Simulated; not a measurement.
**Ta2O5: random displacements**

Computed with DFT PBEsol, scalar-relativistic, plane waves, PAW. Cutoff 420 eV, Γ-centred 8×8×4 k-points, Gaussian smearing of 0.05 eV. Spin–orbit coupling is left out, which matters for the heavy elements here. No spin polarisation. Energies are free energies at this smearing, counted from the undisturbed cell; pressure is positive in compression.

Reference structure (relaxed at this level; it needn't be the usual structure):

```xyz
7
Lattice="3.8394 0.0000 -0.0274 0.0000 3.8598 0.0000 -1.8645 0.0000 6.5173" Properties=species:S:1:pos:R:3 pbc="T T T"
Ta    1.0046    0.0000    5.1450
Ta    0.9702    0.0000    1.3449
O     1.0078    1.9299    5.1900
O     0.9670    1.9299    1.3000
O    -0.9105    0.0000    5.6669
O     2.8853    0.0000    0.8230
O     0.9874    0.0000    3.2450
```

The atoms are displaced (Å, in the unstrained cell):

```tsv
atom	ux	uy	uz
Ta1	0.077	0.123	-0.001
Ta2	-0.060	-0.052	-0.189
O3	-0.008	-0.082	-0.065
O4	-0.230	0.081	0.061
O5	0.055	0.075	0.035
O6	0.033	-0.166	0.130
O7	0.133	0.021	0.030
```

The cell is not strained.

Problem. What are the energy change, the stress and the forces?

Solution. ΔE = 189.3 meV/atom; stress (xx, yy, zz, yz, xz, xy; compression positive) (15.45, 13.04, -5.66, -0.50, 2.02, -1.45) GPa; gap on the mesh 2.33 eV.
```csv
atom,Fx (eV/Å),Fy,Fz
Ta1,-0.15,-3.17,-3.37
Ta2,1.94,0.82,4.86
O3,-0.15,4.11,0.88
O4,1.04,-2.34,-0.31
O5,0.02,-0.51,-0.30
O6,-2.59,1.27,-1.72
O7,-0.11,-0.18,-0.04
```

Cost: 1 run of about 0.36 core-minutes, on AMD EPYC 9R45 (Zen 5) (shared hosts).